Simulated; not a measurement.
# GeS with Te replacing S: Gradients around a point defect

Defect: Te replacing S, neutral cell, 48 atoms; a supercell of GeS (space group Pnma) built from an entry of the Crystallography Open Database (COD), with the ions relaxed around the defect (PBE).

Space group Pm (No. 6); a = 8.5980, b = 10.9380, c = 10.4810 Å.

| site | Wyckoff | site symmetry | x | y | z |
| --- | --- | --- | --- | --- | --- |
| Ge1 | 1b | m | 0.0635 | 0.5000 | 0.1262 |
| Ge2 | 1b | m | 0.5618 | 0.5000 | 0.1231 |
| Ge3 | 2c | 1 | 0.0636 | 0.1670 | 0.1233 |
| Ge4 | 2c | 1 | 0.5630 | 0.1661 | 0.1225 |
| Ge7 | 2c | 1 | 0.3149 | 0.3328 | 0.3824 |
| Ge8 | 2c | 1 | 0.8102 | 0.3316 | 0.3800 |
| Ge9 | 1a | m | 0.3128 | 0.0000 | 0.3797 |
| Ge10 | 1a | m | 0.8124 | 0.0000 | 0.3784 |
| Ge13 | 1b | m | 0.1700 | 0.5000 | 0.6039 |
| Ge14 | 1b | m | 0.6888 | 0.5000 | 0.6222 |
| Ge15 | 2c | 1 | 0.1873 | 0.1671 | 0.6203 |
| Ge16 | 2c | 1 | 0.6878 | 0.1647 | 0.6169 |
| Ge19 | 2c | 1 | 0.4547 | 0.3183 | 0.8776 |
| Ge20 | 2c | 1 | 0.9347 | 0.3311 | 0.8753 |
| Ge21 | 1a | m | 0.4376 | 0.0000 | 0.8750 |
| Ge22 | 1a | m | 0.9384 | 0.0000 | 0.8778 |
| Te | 1b | m | 0.2417 | 0.5000 | 0.8617 |
| S26 | 1b | m | 0.7496 | 0.5000 | 0.8510 |
| S27 | 2c | 1 | 0.2522 | 0.1650 | 0.8496 |
| S28 | 2c | 1 | 0.7490 | 0.1631 | 0.8472 |
| S31 | 2c | 1 | 0.9916 | 0.3298 | 0.6454 |
| S32 | 2c | 1 | 0.5036 | 0.3318 | 0.6491 |
| S33 | 1a | m | 0.0030 | 0.0000 | 0.6496 |
| S34 | 1a | m | 0.4969 | 0.0000 | 0.6463 |
| S37 | 1b | m | 0.5012 | 0.5000 | 0.3520 |
| S38 | 1b | m | 0.9954 | 0.5000 | 0.3553 |
| S39 | 2c | 1 | 0.5008 | 0.1657 | 0.3514 |
| S40 | 2c | 1 | 0.9995 | 0.1663 | 0.3511 |
| S43 | 2c | 1 | 0.2503 | 0.3330 | 0.1557 |
| S44 | 2c | 1 | 0.7492 | 0.3330 | 0.1507 |
| S45 | 1a | m | 0.2504 | 0.0000 | 0.1510 |
| S46 | 1a | m | 0.7516 | 0.0000 | 0.1494 |

One atom of each set is listed; the run and its k-mesh use a cell of 48 atoms with edges of 10.48, 10.94, 8.60 Å.

Level of theory: DFT, PBE, plane waves and PAW, scalar-relativistic, 420 eV cutoff, Γ-centred 2×2×2 k-points, Fermi–Dirac smearing 0.01 eV.

C_Q = eQV_zz/h, which is 24.18 MHz for Q = 1 b and V_zz = 10²¹ V/m²; η = (V_xx − V_yy)/V_zz.

Moments used: Q(73Ge) = -196.0 mb; Q(33S) = -69.40 mb. A dash for C_Q marks nuclei without such a moment.

The last gradient column comes from a run on the pure host: its own cell of 8 atoms at the same lattice, PBE, 3×9×8 k-points, ions relaxed with PBE. Small differences can come from the two k-meshes.

Task: List the sites by distance from the defect with their parameters.

Result: The run is not spin-polarised.

| site | atoms alike | distance (Å) | V_zz (10²¹ V/m²) | η | C_Q (MHz) | V_zz (η) in the pure host |
| --- | --- | --- | --- | --- | --- | --- |
| Te | 1 | 0.00 | -11.59 | 0.54 | – | S -5.20 (0.03) |
| Ge19 | 2 | 2.71 | -6.89 | 0.63 | 32.7 | -7.45 (0.34) |
| Ge13 | 1 | 2.77 | -6.27 | 0.13 | 29.7 | -7.45 (0.34) |
| Ge1 | 1 | 3.17 | -6.54 | 0.20 | 31.0 | -7.45 (0.34) |
| Ge20 | 2 | 3.23 | -7.02 | 0.48 | 33.3 | -7.45 (0.34) |
| S43 | 2 | 3.58 | -5.83 | 0.08 | 9.78 | -5.20 (0.03) |
| S31 | 2 | 3.64 | -5.27 | 0.08 | 8.84 | -5.20 (0.03) |
| S32 | 2 | 3.66 | -4.92 | 0.14 | 8.25 | -5.20 (0.03) |
| S27 | 2 | 3.67 | -5.08 | 0.43 | 8.53 | -5.20 (0.03) |
| S46 | 1 | 7.53 | -5.00 | 0.07 | 8.39 | -5.20 (0.03) |
| Ge10 | 1 | 8.32 | -7.65 | 0.36 | 36.2 | -7.45 (0.34) |

The nearest sites are listed, then the nearest (where missing) and the farthest of each element: 11 of 32 sites, with |V_zz| up to 7.92 on the others.

Against the pure host, among the host's own atoms, the gradient tensor moves most on Ge19 at 2.71 Å, by 3.02 along its most changed direction (V_zz from -7.45 to -6.89); on Ge10, the farthest listed (8.32 Å), it moves by 0.21.

The impurity has 6 Ge at 2.71–3.23 Å.

The defect repeats with the cell of 48 atoms, so it feels its images. S46 and Ge10 lie about as near to a second image as to the first, so V_zz and η there (zeros too) aren't those beside a lone defect. The relaxation keeps the site symmetry m of the start, so the impurity can move only within its mirror plane; a start off the site could end lower. Without spin–orbit coupling the gradients at and beside Te can be off by some per cent, at some sites by more.

Cost: of two timed runs behind this (inputs of 8 to 48 atoms), the shorter took 75 s of wall time and the longer 6.2 min, on 1 to 4 threads of Arm Neoverse V1 or Arm Neoverse V2. Launch command of the longer: `dft run input.yaml --threads 4 --pin off --max-ram 8192MiB --backend cpu --events-out ev --progress --plain --runs-dir out`. The machines were shared with other jobs. The program was a development build.
